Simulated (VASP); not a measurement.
# ZnGeP2 (I-42d) in VASP: settings compared, part 2 of 2

VASP 6.6.1. Earlier steps stand in the parts before.

## (4) Band structure, r2SCAN

File INCAR:

```
PREC = Accurate
ENCUT = 520
EDIFF = 1E-6
ISMEAR = 0
SIGMA = 0.03
LREAL = F
LASPH = T
NELM = 80
ALGO = Normal
ISIF = 2
LWAVE = F
LCHARG = F
METAGGA = R2SCAN
LMIXTAU = T
KPAR = 2
```

File KPOINTS:

```
regular mesh
0
Gamma
  8 8 8
```

File POSCAR:

```
ZnGeP2                                  
1.0
   -2.7135106774      2.7135106774      5.3548289180
    2.7135106774     -2.7135106774      5.3548289180
    2.7135106774      2.7135106774     -5.3548289180
  Zn              Ge              P             
     2     2     4
Direct
     0.0000000000000000    0.0000000000000000    0.0000000000000000
     0.7500000000000000    0.2500000000000000    0.5000000000000000
     0.5000000000000000    0.5000000000000000    0.0000000000000000
     0.2500000000000000    0.7500000000000000    0.5000000000000000
     0.3750000000000000    0.3772038256327619    0.5022038256327619
     0.6227961743672381    0.1250000000000000    0.9977961743672381
     0.8750000000000000    0.8727961743672381    0.4977961743672381
     0.1272038256327619    0.6250000000000000    0.0022038256327619
```

KPOINTS_OPT is that of step 3.

Potentials or basis: VASP PAW PBE potentials, release 64 (Zn, Ge_d, P).

The run is started by

```
cat potpaw_PBE.64/Zn/POTCAR potpaw_PBE.64/Ge_d/POTCAR potpaw_PBE.64/P/POTCAR > POTCAR
mpirun -np 2 vasp_std > vasp.out
```

OUTCAR:

```text
PREC = Accurate
   ENCUT = 520
   EDIFF = 1E-6
   ISMEAR = 0
   LREAL = F
   LASPH = T
   NELM = 80
   ISIF = 2
   METAGGA = R2SCAN

 ion  position               nearest neighbor table
   1  0.000  0.000  0.000-   7 2.35   8 2.35   5 2.35   6 2.35
   2  0.750  0.250  0.500-   6 2.35   5 2.35   8 2.35   7 2.35
   3  0.500  0.500  0.000-   5 2.33   6 2.33   7 2.33   8 2.33
   4  0.250  0.750  0.500-   5 2.33   6 2.33   7 2.33   8 2.33
   5  0.375  0.377  0.502-   3 2.33   4 2.33   2 2.35   1 2.35
   6  0.623  0.125  0.998-   3 2.33   4 2.33   2 2.35   1 2.35
[... 1322 lines left out ...]
  Total        0.6595585      0.6595585      0.6156621      0.0000000      0.0000000      0.0000000
  in kB        6.7003155      6.7003155      6.2543808      0.0000000      0.0000000      0.0000000
  external PRESSURE =       6.5516706 kB  Pullay stress =       0.0000000 kB

 VOLUME and BASIS-vectors are now :
 -----------------------------------------------------------------------------
  energy-cutoff  :      520.00
  volume of cell :      157.71
      direct lattice vectors                 reciprocal lattice vectors
    -2.713510677  2.713510677  5.354828918     0.000000000  0.184263141  0.093373665
     2.713510677 -2.713510677  5.354828918     0.184263141  0.000000000  0.093373665
     2.713510677  2.713510677 -5.354828918     0.184263141  0.184263141  0.000000000

 POSITION                                       TOTAL-FORCE (eV/Angst)
 -----------------------------------------------------------------------------------
      0.00000      0.00000      0.00000         0.000000      0.000000      0.000000
      0.00000      2.71351      2.67741         0.000000      0.000000      0.000000
      0.00000      0.00000      5.35483         0.000000      0.000000     -0.000000
      2.71351      0.00000      2.67741        -0.000000      0.000000      0.000000
      1.36872      1.35676      1.33871         0.126068      0.000000     -0.000000
      1.35676      4.05831     -1.33871        -0.000000     -0.126068      0.000000
      1.34480      1.35676      6.69354        -0.126068     -0.000000      0.000000
      1.35676     -1.34480      4.01612         0.000000      0.126068     -0.000000
 -----------------------------------------------------------------------------------
    total drift:                               -0.000531     -0.000531     -0.000738

  FREE ENERGIE OF THE ION-ELECTRON SYSTEM (eV)
  ---------------------------------------------------
  free  energy   TOTEN  =       -83.7594399379 eV

  energy  without entropy=      -83.7594399379  energy(sigma->0) =      -83.75943994
```

stdout:

```text
POSCAR found type information on POSCAR ZnGeP
 POSCAR found :  3 types and       8 ions
 scaLAPACK will be used
 -----------------------------------------------------------------------------
|                                                                             |
|                                                                             |
|     You enforced a specific xc type in the INCAR file but a different       |
|     I HOPE YOU KNOW WHAT YOU ARE DOING!                                     |
|                                                                             |
 -----------------------------------------------------------------------------

 LDA part: xc-table for (None), standard interpolation
 POSCAR, INCAR and KPOINTS ok, starting setup
 FFT: planning ... GRIDC
 FFT: planning ... GRID_SOFT
 FFT: planning ... GRID
 WAVECAR not read
 entering main loop
 Start KPOINTS_OPT (optional k-point list driver)
k-point batch [1-59\298]
k-point batch [60-118\298]
k-point batch [119-177\298]
k-point batch [178-236\298]
k-point batch [237-295\298]
k-point batch [296-298\298]
```

It took 52 min on 2 MPI ranks of Intel Xeon Platinum 8375C at 2.90GHz (Ice Lake), shared host; peak memory 0.72 GiB.

Results:

- Free energy: -83.7594 eV
- Pressure: 0.7 GPa
- Largest force: 0.126 eV/Å
- Band gap on the k mesh: 1.46 eV, indirect (least direct gap 1.61 eV)
- Band gap along the path: 1.41 eV, indirect (least direct gap 1.61 eV)

Forces on the atoms (eV/Å):
```
Zn   0.000  0.000  0.000
Zn   0.000  0.000  0.000
Ge   0.000  0.000  0.000
Ge   0.000  0.000  0.000
P    0.126  0.000  0.000
P    0.000 -0.126  0.000
P   -0.126  0.000  0.000
P    0.000  0.126  0.000
```

Levels at the corners of the path, in eV from the valence-band top:
```tsv
point	band 33	band 34	band 35	band 36	band 37	band 38	band 39	band 40
Γ	-2.74	-0.07	-0.07	0.00	1.61	1.87	1.89	3.41
X	-1.27	-1.27	-0.80	-0.80	1.55	1.55	3.38	3.38
X	-1.27	-1.27	-0.80	-0.80	1.55	1.55	3.38	3.38
Y	-1.37	-1.37	-1.15	-1.15	1.93	1.93	3.81	3.81
Y	-1.37	-1.37	-1.15	-1.15	1.93	1.93	3.81	3.81
S	-2.49	-2.21	-1.22	-0.91	1.64	2.78	2.89	3.48
S	-2.49	-2.21	-1.22	-0.91	1.64	2.78	2.89	3.48
Γ	-2.74	-0.07	-0.07	0.00	1.61	1.87	1.89	3.41
Γ	-2.74	-0.07	-0.07	0.00	1.61	1.87	1.89	3.41
Z	-2.03	-2.03	-1.45	-1.45	1.46	1.46	1.69	1.69
Z	-2.03	-2.03	-1.45	-1.45	1.46	1.46	1.69	1.69
S1	-2.49	-2.21	-1.22	-0.91	1.64	2.78	2.89	3.48
S1	-2.49	-2.21	-1.22	-0.91	1.64	2.78	2.89	3.48
N	-2.59	-1.97	-1.73	-1.02	2.71	2.81	3.08	4.35
N	-2.59	-1.97	-1.73	-1.02	2.71	2.81	3.08	4.35
P	-1.24	-1.24	-1.17	-1.17	2.16	2.16	3.26	3.26
P	-1.24	-1.24	-1.17	-1.17	2.16	2.16	3.26	3.26
Y1	-1.37	-1.37	-1.15	-1.15	1.93	1.93	3.81	3.81
Y1	-1.37	-1.37	-1.15	-1.15	1.93	1.93	3.81	3.81
Z	-2.03	-2.03	-1.45	-1.45	1.46	1.46	1.69	1.69
X	-1.27	-1.27	-0.80	-0.80	1.55	1.55	3.38	3.38
P	-1.24	-1.24	-1.17	-1.17	2.16	2.16	3.26	3.26
```

Caveat: the PAW data sets were made with another functional, which shifts forces and pressure a little. r2SCAN opens gaps a little over a GGA but as a rule still falls short of measured ones.

## (5) Overview

| level | potentials or basis | gap on the mesh (eV) | pressure (GPa) | largest force (eV/Å) |
| --- | --- | --- | --- | --- |
| PBE | VASP PAW PBE potentials, release 64 (Zn, Ge_d, P) | 1.23 | 3.2 | 0.04 |
| LDA | VASP PAW LDA potentials, release 64 (Zn, Ge_d, P) | 1.11 | -2.1 | 0.05 |
| r2SCAN | VASP PAW PBE potentials, release 64 (Zn, Ge_d, P) | 1.46 | 0.7 | 0.13 |

Alike in all rows: task band structure; no spin polarisation; cell as given; k mesh 8 × 8 × 8; cutoff (eV) 520; smearing gaussian 0.03 eV.

Caveats: the PAW data sets were made with another functional, which shifts forces and pressure a little (some runs).

Absolute energies hang on the potentials; compare differences alone.
